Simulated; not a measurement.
# Pt (Fm-3m): notebook, part 2 of 2

Earlier steps stand in the parts before.

## (6) Band structure, BLYP

The input, input.yaml:

```yaml
crystal:
  lattice:
    - [0.0, 1.9609, 1.9609]
    - [1.9609, 0.0, 1.9609]
    - [1.9609, 1.9609, 0.0]
  atoms:
    - { symbol: Pt, position: [0.0, 0.0, 0.0] }
hamiltonian:
  xc: blyp
  pseudopotentials: { kind: paw }
kpoints:
  mp_grid: { grid: [12, 12, 12] }
  band_path:
    path:
      - [[0.0, 0.0, 0.0], [0.5, 0.0, 0.5], [0.5, 0.25, 0.75], [0.375, 0.375, 0.75], [0.0, 0.0, 0.0], [0.5, 0.5, 0.5], [0.625, 0.25, 0.625], [0.5, 0.25, 0.75], [0.5, 0.5, 0.5], [0.375, 0.375, 0.75]]
      - [[0.625, 0.25, 0.625], [0.5, 0.0, 0.5]]
    npoints: 14
scf:
  occupations: { method: fermi_dirac, width: 0.05 }
  n_extra_bands: 6
output:
  forces: true
  stress: true
  eigenvalues: true
  fatbands: false
```

Potentials or basis: built-in PAW.

The run is started by

```bash
$ dft run input.yaml --threads 2 --pin off --max-ram 5632MiB --backend cpu --events-out ev --progress --plain --runs-dir out
```

Log:

```text
Warning: RAYON_NUM_THREADS=2 ignored (pool sized by the plan → 2); use --threads N
scf.n_extra_bands = 6 over 9 filled bands (N_el = 18.0): the run solves 15 bands
Engine: dft, x86_64-unknown-linux-gnu
Pseudopotentials: kind: paw
Pseudopotential: Pt, paw, valence charge 18, recommended cutoff 420 eV (normal), Pt.paw
Functional definition: BLYP
  parameter beta = 0.0042
  parameter a = 0.04918
  parameter b = 0.132
  parameter c = 0.2533
  parameter d = 0.349
  exchange = b88_x(beta = beta)
  correlation = lyp_c(a = a, b = b, c = c, d = d)
Crystal: 1 atoms, lattice volume = 15.080 Å³
Basis set: ecut = 420 eV, 283 PW (Γ), exchange–correlation on 40×40×40 points (8 copies of the dense FFT grid, shifted against one another)
Bands: 15, of which v1, the nominal top of the filled ones, is band 9 counted from 1 (8 counted from 0)
Symmetry: 48 space group operations
Space group: Fm-3m (ITA 225), of the structure as read, at distance tolerance 2.5e-5 Å
k-points: 72 of 1728
Non-local potential: Pt, projectors of the file, l = 0: 3, l = 1: 2, l = 2: 2, l = 3: 1
PAW form: soft (Blöchl's): semilocal exchange-correlation on the pseudo side does not see the compensation charge
PAW frozen core: Pt, regenerated for the run's functional, and the local potential with it (the file was generated under x = pbe(κ = 0.804, μ = 0.2195149727645171), c = pbe(β = 0.06672455060314922))
PAW one-centre angular grid: Pt, 590 points (default); XC on 64 Gauss nodes
Initial density: superposition of atomic densities (neutral atoms: chi_scale 0, normalization atom), corrected by the library's trained network
Initial wavefunctions: pseudopotential atomic-orbital guess
Functional: x = b88, c = lyp
SCF iter   1: F=—  HF=-12548.961697 eV  |F-HF|=—  |Δ(HF+E_count)|=         —  Δρ=1.27e-2  dr2=2.51e-2  ethr=1.77e-3  ⟨swp⟩=5.1  Hψ=5734  notcnv=0  defer=3
preconditioner: auto → none  [metal: Δε(μ)=0.005 eV  Ē_g=18.352 eV  σ=0.050 eV  W_gap=0.02  n_scr=8 (ndim 8)  ℏωp=30.2 eV  f_vac=0.000  D(μ)=1.95/eV (n_scr^D=26)  sad-step TF]
SCF iter   2: F=—  HF=-12548.956384 eV  |F-HF|=—  |Δ(HF+E_count)|=   5.31e-3  Δρ=5.95e-3  dr2=4.84e-3  ethr=1.39e-4  ⟨swp⟩=1.9  Hψ=1848  notcnv=0  defer=84
SCF iter   3: F=—  HF=-12548.955568 eV  |F-HF|=—  |Δ(HF+E_count)|=   8.15e-4  Δρ=1.12e-3  dr2=1.09e-4  ethr=2.69e-5  ⟨swp⟩=2.4  Hψ=1289  notcnv=0  defer=84
SCF iter   4: F=—  HF=-12548.955609 eV  |F-HF|=—  |Δ(HF+E_count)|=   4.07e-5  Δρ=1.69e-4  dr2=4.25e-6  ethr=6.08e-7  ⟨swp⟩=2.0  Hψ=1327  notcnv=0  defer=84
SCF iter   5: F=—  HF=-12548.955604 eV  |F-HF|=—  |Δ(HF+E_count)|=   4.44e-6  Δρ=1.11e-5  dr2=8.60e-9  ethr=2.36e-8  ⟨swp⟩=2.5  Hψ=1455  notcnv=0  defer=84
SCF iter   6: F=-12548.955604 eV  HF=-12548.955604 eV  |F-HF|=1.18e-10  |Δ(HF+E_count)|=  3.38e-10  Δρ=1.32e-6  dr2=2.11e-10  ethr=4.78e-11  ⟨swp⟩=5.1  Hψ=4323  notcnv=0
SCF 1 converged in 6 iterations: F = -12548.955604 eV  dr2 = 2.11e-10
NSCF: frozen V_eff on 142 k-points
SCF converged after 6 iterations
Free energy (F): -12548.955604 eV
Harris-Foulkes:  -12548.955604 eV  (|F-HF|=1.18e-10)
Internal energy: -12548.940517 eV  (E = F + TS)
E sigma→0 (E₀):  -12548.948060 eV
Entropy (-TS):   -0.015088 eV (-15.088 meV/atom)
Fermi energy:    23.922304 eV
--- Per-component energies (eV) ---
  E_band       = -118.356552
  E_kinetic    = 640.192091
  E_local      = -1464.238629  (includes V_loc(G=0)·N_el)
  E_nonlocal   = 198.590799
  E_hartree    = 546.334353
  E_xc         = -258.704570
  E_vxc        = -298.435707  (∫ρ·V_xc dr)
  E_paw        = -9484.112865  (= ΣΔE_a)
  E_vpaw       = -287.133456  (= ΣTr[D̂ρ^β])
  E_aug_tail   = 0.000187  (compensation charges beyond the density's cutoff)
  E_ewald      = -2727.141345
  E_core_change = 0.139463  (= ΣΔE_core)
  E_smearing   = -0.015088  (= −TS)
  E_closure    = 0.000000  (closes the sum)
  Σ components = -12548.955604   (vs F -12548.955604, Δ=0.00e0)
--- Forces (eV/Å), atoms counted from 1 ---
  atom   1  Pt    -0.00000000     0.00000000    -0.00000000
  max |Σ_I F_I| component: 1.36e-31 eV/Å
--- Stress (GPa, compression-positive) ---
       25.575670       0.000000      -0.000000
        0.000000      25.575670      -0.000000
        0.000000      -0.000000      25.575670
  P = ⅓ Tr σ = 25.5757 GPa (255.757 kbar)
--- Band table (eV; the first three rows and the last of 72) ---
  k-point 0: bands = ["-74.5624", "-28.5353", "-28.5353", "-28.5353", "13.8425", "20.1132", "20.1132", "20.1132", "22.2536", "22.2536", "38.8751", "43.6563", "43.6563", "43.6563", "49.3766"]
  k-point 1: bands = ["-74.5602", "-28.5680", "-28.5400", "-28.5400", "14.1219", "19.9984", "20.2214", "20.2214", "22.1972", "22.1972", "39.2949", "42.3995", "44.0770", "44.0770", "50.6399"]
  k-point 2: bands = ["-74.5541", "-28.6565", "-28.5528", "-28.5528", "14.8931", "19.7756", "20.4413", "20.4413", "22.1548", "22.1548", "40.0622", "40.2833", "45.2459", "45.2459", "48.9446"]
  k-point 71: bands = ["-74.5179", "-28.8515", "-28.8515", "-28.7185", "18.3223", "19.4114", "19.4114", "21.9018", "24.4058", "30.9871", "32.3500", "32.3500", "36.2236", "48.5524", "48.5524"]
```

bands.tsv:

```text
# k_distance	band_0	band_1	band_2	band_3	band_4	band_5	band_6	band_7	band_8	band_9	band_10	band_11	band_12	band_13	band_14
# fermi_ev = 23.922304
# lock_threshold_ev = 1e-6
[... 155 lines left out ...]
10.122472	-98.440267	-52.901456	-52.647771	-52.634224	-6.920626	-6.502312	-0.285951	-0.169714	0.422590	2.891953	8.489328	11.346061	11.833277	20.870326	23.652864
10.162931	-98.440263	-52.904366	-52.643312	-52.635633	-6.961870	-6.542574	-0.106148	-0.019235	0.447610	2.567790	8.634382	11.419516	11.699159	20.719211	23.653537
10.203391	-98.440263	-52.906454	-52.640077	-52.636646	-6.992561	-6.570615	-0.059543	0.222745	0.465542	2.284754	8.739933	11.475871	11.602099	20.596130	23.664294
10.243850	-98.440263	-52.907710	-52.638117	-52.637256	-7.011476	-6.587143	-0.031081	0.407116	0.476325	2.075740	8.804004	11.511472	11.543340	20.516343	23.674551
10.284310	-98.440263	-52.908130	-52.637460	-52.637460	-7.017864	-6.592603	-0.021508	0.479923	0.479923	1.994717	8.825479	11.523665	11.523665	20.488769	23.678571
```

Wall time 2 s (2 threads of AMD EPYC 7R43 (Zen 3), shared host); peak memory 0.32 GiB.

What came out:

```yaml
Free_energy: -12548.9556 eV
Pressure: 25.6 GPa
Band_gap_on_the_k_mesh: none (metal or under the smearing width)
```

Levels at the corners of the path, in eV from the Fermi level:
```csv
point,band 6,band 7,band 8,band 9,band 10,band 11,band 12,band 13
Γ,-3.81,-3.81,-3.81,-1.67,-1.67,14.95,19.73,19.73
X,-6.59,-0.02,0.48,0.48,1.99,8.83,11.52,11.52
W,-4.51,-4.51,-2.02,0.48,7.06,8.43,8.43,12.30
K,-5.41,-2.80,-1.34,-0.19,5.75,6.87,10.25,14.78
Γ,-3.81,-3.81,-3.81,-1.67,-1.67,14.95,19.73,19.73
L,-3.87,-3.87,-0.21,0.02,0.02,5.82,14.55,19.01
U,-5.41,-2.80,-1.34,-0.19,5.75,6.87,10.25,14.78
W,-4.51,-4.51,-2.02,0.48,7.06,8.43,8.43,12.30
L,-3.87,-3.87,-0.21,0.02,0.02,5.82,14.55,19.01
K,-5.41,-2.80,-1.34,-0.19,5.75,6.87,10.25,14.78
U,-5.41,-2.80,-1.34,-0.19,5.75,6.87,10.25,14.78
X,-6.59,-0.02,0.48,0.48,1.99,8.83,11.52,11.52
```

Caveat: so large a pressure means that the cell lies far from this level's equilibrium, or that cutoff or potentials fall short; spin-orbit coupling is left out, which moves the levels of the heavy elements; the PAW data sets come from PBE, with cores solved anew for the run's functional, which leaves a small shift of forces and pressure.

## (7) Overview

```csv
task,level,potentials or basis,spin,cell,k mesh,cutoff (eV),smearing,broadening,points for each segment of the path,other keys,gap on the mesh (eV),pressure (GPa)
optical spectrum,LDA,JTH PAW LDA,off,cell strained at random at fixed volume,9 × 9 × 9,750,tetrahedron,0.2 eV,-,scf.occupations.width = left out; …,none,-
band structure,PBEsol,built-in PAW,"SOC, no magnetisation",as given,9 × 9 × 9,420,fermi-dirac 0.05 eV,-,14,-,none,-0.9
band structure,RPBE,built-in PAW,off,as given,12 × 12 × 12,420,fermi-dirac 0.05 eV,-,14,-,none,14.5
band structure,revPBE,built-in PAW,off,as given,12 × 12 × 12,420,fermi-dirac 0.05 eV,-,14,-,none,13.3
band structure,BLYP,built-in PAW,off,as given,12 × 12 × 12,420,fermi-dirac 0.05 eV,-,14,-,none,25.6
```

Caveats: the PAW data sets come from PBE, with cores solved anew for the run's functional, which leaves a small shift of forces and pressure (some runs); spin-orbit coupling is left out, which moves the levels of the heavy elements (some runs); so large a pressure means that the cell lies far from this level's equilibrium, or that cutoff or potentials fall short (some runs).

Absolute energies hang on the potentials; compare differences alone.
